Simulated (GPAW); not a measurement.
SiC:

```
Si C
1.0
     3.07569    0.00000    0.00000
    -1.53785    2.66363    0.00000
     0.00000    0.00000   10.07065
Si C
4 4
Direct
  0.00000 0.00000 0.18789
  0.00000 0.00000 0.68789
  0.33333 0.66667 0.43784
  0.66667 0.33333 0.93784
  0.00000 0.00000 0.00046
  0.00000 0.00000 0.50046
  0.33333 0.66667 0.24980
  0.66667 0.33333 0.74980
```

The cell is a database's computed one.

| Property | Result |
| --- | --- |
| Program | GPAW 26.7.0 |
| Task | relaxation of cell and atoms |
| Functional | BP86 |
| Potentials or basis | PAW data sets generated in the run's folder for this functional |
| Cutoff | 800 eV |
| Basis | pw |
| k mesh | 6 × 6 × 2 |
| Occupations | fermi-dirac, width 0.05 eV |
| Spin | no spin polarisation |

At the start: pressure 6.3 GPa; volume 10.31 Å³/atom.

Task: Where does the relaxation end?

Result: Over 3 steps the energy falls by 6.1 meV/atom and the volume is 10.60 Å³/atom (+2.8 %); space group P6_3mc (No. 186, to 0.05 Å).

Step by step:
| step | energy change (eV) | largest force (eV/Å) | pressure (GPa) | volume (Å³) |
| --- | --- | --- | --- | --- |
| 1 | 0.0000 | 0.0025 | 6.27 | 82.50 |
| 2 | -0.0070 | 0.0021 | 5.76 | 82.68 |
| 3 | -0.0486 | 0.0050 | 0.15 | 84.81 |

Final structure:
```yaml
crystal:
  lattice:
    - [3.10436, 0.00000, 0.00000]
    - [-1.55218, 2.68845, 0.00000]
    - [0.00000, 0.00000, 10.16157]
  atoms:
    - { symbol: Si, position: [0.00000, 0.00000, 0.18787] }
    - { symbol: Si, position: [0.00000, 0.00000, 0.68787] }
    - { symbol: Si, position: [0.33333, 0.66667, 0.43788] }
    - { symbol: Si, position: [0.66667, 0.33333, 0.93788] }
    - { symbol: C, position: [0.00000, 0.00000, 0.00044] }
    - { symbol: C, position: [0.00000, 0.00000, 0.50044] }
    - { symbol: C, position: [0.33333, 0.66667, 0.24980] }
    - { symbol: C, position: [0.66667, 0.33333, 0.74980] }
```

Caveat: the k mesh is coarse; the real-space grid changes only in steps as the cell moves.

Time and hardware: the BP86 cell relaxation behind this (8 atoms in its input) took 93 s of wall time on one thread of Intel Xeon Platinum 8488C (Sapphire Rapids). The host was shared with other jobs.
